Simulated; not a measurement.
## LaZn: eigenvalues along the path

```yaml
crystal:
  lattice:
    - [3.75000, 0.00000, 0.00000]
    - [0.00000, 3.75000, 0.00000]
    - [0.00000, 0.00000, 3.75000]
  atoms:
    - { symbol: La, position: [0.50000, 0.50000, 0.50000] }
    - { symbol: Zn, position: [0.00000, 0.00000, 0.00000] }
```

Atoms are numbered in the order listed.

The cell is COD entry 9008827, as deposited and not checked against the literature; nothing was relaxed.

The calculation used DFT, PBE, all-electron LAPW, Dirac equation with spin-orbit coupling.

Numerical set-up: a Γ-centred 9×9×9 k mesh, Fermi–Dirac smearing of 0.05 eV, basis error target 1 meV/atom, no spin polarisation.

Path points, in fractions of the reciprocal vectors: Γ (0.000, 0.000, 0.000), X (0.000, 0.500, 0.000), M (0.500, 0.500, 0.000), R (0.500, 0.500, 0.500). Levels in eV from the Fermi level, one of each degenerate spinor pair; bands 29 to 57, counted from the lowest band of the run. The gap is zero.

```
# k(1/Å) point b29 b31 b33 b35 b37 b39 b41 b43 b45 b47 b49 b51 b53 b55 b57
0.000 Γ -17.92 -15.42 -15.42 -7.16 -7.16 -6.81 -6.81 -6.73 -6.05 -0.40 -0.40 1.65 1.65 1.78 1.80
0.168 - -17.94 -15.49 -15.42 -7.15 -7.15 -6.81 -6.80 -6.73 -5.88 -0.36 -0.32 1.59 1.65 1.74 1.79
0.335 - -17.99 -15.64 -15.39 -7.15 -7.12 -6.80 -6.78 -6.73 -5.44 -0.31 -0.26 1.45 1.61 1.64 1.79
0.503 - -18.07 -15.80 -15.37 -7.14 -7.09 -6.79 -6.75 -6.73 -4.77 -0.87 -0.11 1.43 1.49 1.56 1.72
0.670 - -18.14 -15.91 -15.35 -7.13 -7.08 -6.78 -6.73 -6.73 -3.97 -1.82 0.04 1.21 1.30 1.61 1.71
0.838 X -18.17 -15.95 -15.34 -7.13 -7.07 -6.78 -6.73 -6.72 -3.32 -2.55 0.10 1.11 1.20 1.57 1.76
1.005 - -18.17 -15.96 -15.38 -7.13 -7.08 -6.78 -6.74 -6.72 -3.41 -2.34 0.24 0.91 1.23 1.77 1.79
1.173 - -18.20 -16.00 -15.45 -7.13 -7.09 -6.79 -6.76 -6.72 -3.65 -1.80 0.60 0.68 1.40 1.78 1.79
1.340 - -18.23 -16.07 -15.50 -7.14 -7.11 -6.80 -6.79 -6.70 -3.93 -1.08 0.51 1.07 1.57 1.71 1.80
1.508 - -18.27 -16.14 -15.51 -7.16 -7.13 -6.82 -6.81 -6.69 -4.14 -0.32 0.47 0.98 1.66 1.76 1.83
1.676 M -18.28 -16.17 -15.51 -7.16 -7.13 -6.82 -6.82 -6.68 -4.22 0.34 0.38 0.58 1.69 1.79 1.86
1.912 - -18.25 -16.11 -15.51 -7.15 -7.12 -6.81 -6.81 -6.70 -4.09 -0.59 0.51 1.12 1.64 1.74 1.78
2.149 - -18.17 -15.95 -15.50 -7.13 -7.11 -6.80 -6.77 -6.73 -4.15 -1.02 0.47 1.12 1.55 1.65 1.71
2.386 - -18.05 -15.73 -15.48 -7.13 -7.11 -6.79 -6.77 -6.74 -4.92 -0.42 0.15 0.89 1.56 1.66 1.77
2.623 - -17.96 -15.51 -15.44 -7.15 -7.14 -6.80 -6.80 -6.73 -5.73 -0.31 -0.24 1.46 1.63 1.73 1.80
2.860 Γ -17.92 -15.42 -15.42 -7.16 -7.16 -6.81 -6.81 -6.73 -6.05 -0.40 -0.40 1.65 1.65 1.78 1.80
3.150 - -17.97 -15.52 -15.49 -7.14 -7.14 -6.80 -6.79 -6.74 -5.58 -0.22 -0.19 1.34 1.58 1.66 1.82
3.441 - -18.10 -15.71 -15.66 -7.12 -7.11 -6.77 -6.77 -6.75 -4.54 0.02 0.10 0.68 1.28 1.32 1.90
3.731 - -18.24 -15.89 -15.85 -7.12 -7.08 -6.79 -6.73 -6.72 -3.79 -0.81 -0.78 1.11 1.62 1.65 1.79
4.021 - -18.34 -16.00 -15.99 -7.08 -7.06 -6.77 -6.68 -6.68 -3.13 -1.74 -1.73 0.07 1.79 1.80 1.96
4.311 R -18.37 -16.04 -16.04 -7.05 -7.05 -6.76 -6.65 -6.65 -2.10 -2.10 -2.10 -1.61 1.82 1.82 2.00
4.548 - -18.35 -16.04 -15.98 -7.07 -7.05 -6.77 -6.68 -6.67 -2.98 -1.89 -1.79 -0.30 1.80 1.81 1.97
4.785 - -18.29 -16.03 -15.82 -7.12 -7.07 -6.79 -6.73 -6.69 -3.55 -1.32 -1.15 1.16 1.66 1.72 1.86
5.022 - -18.23 -16.00 -15.61 -7.13 -7.08 -6.78 -6.77 -6.71 -3.66 -1.28 -0.46 1.10 1.63 1.72 1.80
5.259 - -18.18 -15.96 -15.42 -7.13 -7.08 -6.78 -6.75 -6.72 -3.47 -2.15 0.38 0.51 1.58 1.77 1.80
5.496 X -18.17 -15.95 -15.34 -7.13 -7.07 -6.78 -6.73 -6.72 -3.32 -2.55 0.10 1.11 1.20 1.57 1.76
6.681 R -18.37 -16.04 -16.04 -7.05 -7.05 -6.76 -6.65 -6.65 -2.10 -2.10 -2.10 -1.61 1.82 1.82 2.00
6.848 - -18.36 -16.05 -16.00 -7.06 -7.05 -6.76 -6.67 -6.66 -2.76 -1.94 -1.93 -0.79 1.81 1.82 1.99
7.016 - -18.34 -16.09 -15.88 -7.09 -7.07 -6.78 -6.71 -6.66 -3.41 -1.49 -1.45 0.29 1.73 1.81 1.94
7.184 - -18.31 -16.12 -15.71 -7.12 -7.10 -6.80 -6.77 -6.67 -3.87 -0.81 -0.71 1.16 1.29 1.80 1.87
7.351 - -18.29 -16.15 -15.57 -7.15 -7.12 -6.82 -6.81 -6.68 -4.13 -0.04 0.12 0.61 1.58 1.79 1.85
7.519 M -18.28 -16.17 -15.51 -7.16 -7.13 -6.82 -6.82 -6.68 -4.22 0.34 0.38 0.58 1.69 1.79 1.86
```

The run behind this (2 atoms in its input) took 1.9 min on one thread (processor not recorded). The program was a development build.
